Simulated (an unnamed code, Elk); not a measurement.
# Deep levels in Ni₃Sn

```
Ni Sn
1.0
     0.00000    2.93233    2.93233
     2.93233    0.00000    2.93233
     2.93233    2.93233    0.00000
Ni Sn
3 1
Direct
  0.50000 0.50000 0.50000
  0.25000 0.25000 0.25000
  0.75000 0.75000 0.75000
  0.00000 0.00000 0.00000
```

Atoms are numbered in the order listed.

The cell is the one relaxed in the Materials Project (mp-11523), not relaxed further here; entries there can be hypothetical.

Spin polarisation is left out, and whether a magnetic state lies lower isn't shown here.

Theory: DFT, PBE, all-electron APW+lo, Dirac cores, scalar-relativistic bands (Elk 11.2.3 with local patches).

Numerical set-up: a Γ-centred 9×9×9 k mesh, Fermi–Dirac smearing of 0.0272 eV, R·Kmax = 8 on the mean sphere radius, lmax = 10, no spin polarisation; the unnamed code's LAPW agrees with Elk's plain run of this crystal in finding no gap (where the two part, Elk's levels and gaps are left out).

Levels are Kohn–Sham eigenvalues in eV below the Fermi level. Cores are solved by the Dirac equation on point nuclei, without Breit or QED terms; the bands are scalar-relativistic. These are initial-state values: measured binding energies are usually larger (except deep s levels of the heaviest atoms), while splittings and shifts carry over better.

Ni1 (sphere radius 2.12 bohr, 26.65 e inside): 1s 8202.2, 2s 973.08, 2p1/2 847.71, 2p3/2 830.22, 3s 102.70
Ni2 (sphere radius 2.12 bohr, 26.73 e inside): 1s 8202.4, 2s 973.33, 2p1/2 847.96, 2p3/2 830.48, 3s 102.96
Sn4 (sphere radius 2.29 bohr, 47.49 e inside): 1s 28991.2, 2s 4371.6, 2p1/2 4083.0, 2p3/2 3852.4, 3s 839.95, 3p1/2 722.76, 3p3/2 680.64, 3d3/2 473.60, 3d5/2 464.90, 4s 129.26

Q: What are the spin–orbit splittings of the core shells of Ni1?

A: 2p 17.5 eV.

Wall-clock with 4 atoms in the input: unnamed code, 82 s on one thread (processor not recorded). Time covers all that its run computed. Some hosts were shared, and the unnamed code was a development build.
